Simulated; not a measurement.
Input, command and steps of a relaxation.

```yaml
crystal:
  lattice:
    - [3.6737507923, 0.0, 0.0]
    - [0.0, 3.6737507923, 0.0]
    - [0.0, 0.0, 8.0298543348]
  atoms:
    - { symbol: Zr, position: [0.0, 0.5, 0.2745824122] }
    - { symbol: Zr, position: [0.5, 0.0, 0.7254175878] }
    - { symbol: Ge, position: [0.0, 0.0, 0.0] }
    - { symbol: Ge, position: [0.5, 0.5, 0.0] }
    - { symbol: S, position: [0.0, 0.5, 0.6214082042] }
    - { symbol: S, position: [0.5, 0.0, 0.3785917958] }
basis:
  ecutwfc: 500
kpoints:
  mp_grid: { grid: [10, 10, 6] }
hamiltonian:
  xc: r2scan
scf:
  occupations: { method: gaussian, width: 0.1 }
output:
  forces: true
  stress: true
  eigenvalues: true
relax:
  adjacent_minimum: "off"
  f_tol: 0.008
  max_steps: 40
  cell: { stress_tol: 0.015, fix: [a, b, gamma] }
```

```bash
dft run input.yaml --threads 1 --pin off --max-ram 2560MiB --backend cpu --events-out ev --progress --plain --runs-dir out
```

Theory: DFT r2SCAN, scalar-relativistic, plane waves, PAW.

Of 5 frames 4 are shown, positions in Å and forces in eV/Å; the SCF threshold varies from step to step. Steps run on the plane waves of an earlier cell, with a Pulay correction in the pressure. The basis is chosen afresh for the last frame, the zero of the energies, and at times for earlier ones too; energy and pressure can step there, also at an unchanged geometry. Where two frames share a geometry here, they differ by under 2 meV/atom and 0.3 GPa. The mark taken_back stands on steps that the optimiser undid.

```xyz
6
Lattice="3.6738 0.0000 0.0000 0.0000 3.6738 0.0000 0.0000 0.0000 8.0299" Properties=species:S:1:pos:R:3:forces:R:3 pbc="T T T" step=1 free_energy_over_end_meV_per_atom=0.10 pressure_GPa=-1.67
Zr    0.0000    1.8369    2.2049    0.0000    0.0000    0.0929
Zr    1.8369    0.0000    5.8250    0.0000    0.0000   -0.0929
Ge    0.0000    0.0000    0.0000    0.0000    0.0000    0.0000
Ge    1.8369    1.8369    0.0000    0.0000    0.0000    0.0000
S     0.0000    1.8369    4.9898    0.0000    0.0000    0.0284
S     1.8369    0.0000    3.0400    0.0000    0.0000   -0.0284
6
Lattice="3.6738 0.0000 0.0000 0.0000 3.6738 0.0000 0.0000 0.0000 8.0420" Properties=species:S:1:pos:R:3:forces:R:3 pbc="T T T" step=2 free_energy_over_end_meV_per_atom=0.57 pressure_GPa=-1.96 taken_back
Zr    0.0000    1.8369    2.2269    0.0000    0.0000   -0.1961
Zr    1.8369    0.0000    5.8152    0.0000    0.0000    0.1961
Ge    0.0000    0.0000    0.0000    0.0000    0.0000    0.0000
Ge    1.8369    1.8369    0.0000    0.0000    0.0000    0.0000
S     0.0000    1.8369    5.0053    0.0000    0.0000   -0.0865
S     1.8369    0.0000    3.0368    0.0000    0.0000    0.0865
6
Lattice="3.6738 0.0000 0.0000 0.0000 3.6738 0.0000 0.0000 0.0000 8.0316" Properties=species:S:1:pos:R:3:forces:R:3 pbc="T T T" step=3 free_energy_over_end_meV_per_atom=0.00 pressure_GPa=-1.74
Zr    0.0000    1.8369    2.2115    0.0000    0.0000   -0.0026
Zr    1.8369    0.0000    5.8201    0.0000    0.0000    0.0026
Ge    0.0000    0.0000    0.0000    0.0000    0.0000    0.0000
Ge    1.8369    1.8369    0.0000    0.0000    0.0000    0.0000
S     0.0000    1.8369    4.9927    0.0000    0.0000   -0.0019
S     1.8369    0.0000    3.0389    0.0000    0.0000    0.0019
6
Lattice="3.6738 0.0000 0.0000 0.0000 3.6738 0.0000 0.0000 0.0000 8.0306" Properties=species:S:1:pos:R:3:forces:R:3 pbc="T T T" step=5 free_energy_over_end_meV_per_atom=0.00 pressure_GPa=-1.72
Zr    0.0000    1.8369    2.2111    0.0000    0.0000    0.0002
Zr    1.8369    0.0000    5.8194    0.0000    0.0000   -0.0002
Ge    0.0000    0.0000    0.0000    0.0000    0.0000    0.0000
Ge    1.8369    1.8369    0.0000    0.0000    0.0000    0.0000
S     0.0000    1.8369    4.9920    0.0000    0.0000   -0.0008
S     1.8369    0.0000    3.0386    0.0000    0.0000    0.0008
```

Time: 4.5 min on 1 thread of Arm Neoverse V1, with other jobs on the host, peak memory 0.78 GiB.